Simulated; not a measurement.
Level of theory: DFT PBE, scalar-relativistic, plane waves, PAW. All cells share a 420 eV cutoff and Γ-centred k meshes spaced at most about 0.3 Å⁻¹ (about 0.25 or finer for metals, 2π included). No spin polarisation in the final relaxations.

These are static total energies at zero pressure.

Two relaxed structures of ScGa3:

A.

```xyz
4
Lattice="3.8832 0.0000 0.0000 -1.9416 3.3630 0.0000 0.0000 0.0000 6.3315" Properties=species:S:1:pos:R:3 pbc="T T T"
Sc    0.0000    2.2420    0.0000
Ga    0.0000    2.2420    3.1658
Ga    1.9416    1.1210    1.8177
Ga    1.9416    1.1210    4.5138
```

B.

```xyz
4
Lattice="4.1192 0.0000 0.0000 0.0000 4.1192 0.0000 0.0000 0.0000 4.1192" Properties=species:S:1:pos:R:3 pbc="T T T"
Sc    0.0000    0.0000    0.0000
Ga    0.0000    2.0596    2.0596
Ga    2.0596    0.0000    2.0596
Ga    2.0596    2.0596    0.0000
```

Problem. Which form is favoured at zero pressure, and by what margin per atom?

Solution. B is lower, by 288 meV/atom. A has space group P-6m2 (No. 187), 20.7 Å³/atom and no gap on its mesh; B has the Cu3Au (L1_2) type, space group Pm-3m (No. 221), 17.5 Å³/atom and no gap. Counting all near atoms (those within 1.25 times the shortest distance at each site; a plus sign parts nearer from farther groups; a slash parts the counts of unlike sites), A has Sc 8, Ga 7/6+2 and B has Sc 12, Ga 12. The denser one is the lower, and pressure would at first widen the difference. Origin: A was invented; B is a cell as deposited in COD, relaxed.

A magnetic state wasn't ruled out in cells without spin, among them P-6m2. Cells relaxed within their symmetry can be saddle points.

Run times: of two of the runs behind this (PBE cell relaxation; inputs of 4 atoms), the shorter took 50 s of wall time and the longer 6.2 min, on one thread of AMD EPYC 7R43 (Zen 3). Launch command: `dft run input.yaml --threads 1 --pin off --max-ram 2560MiB --backend cpu --events-out ev --progress --plain --runs-dir out`. The hosts were shared, and the program was a development build.
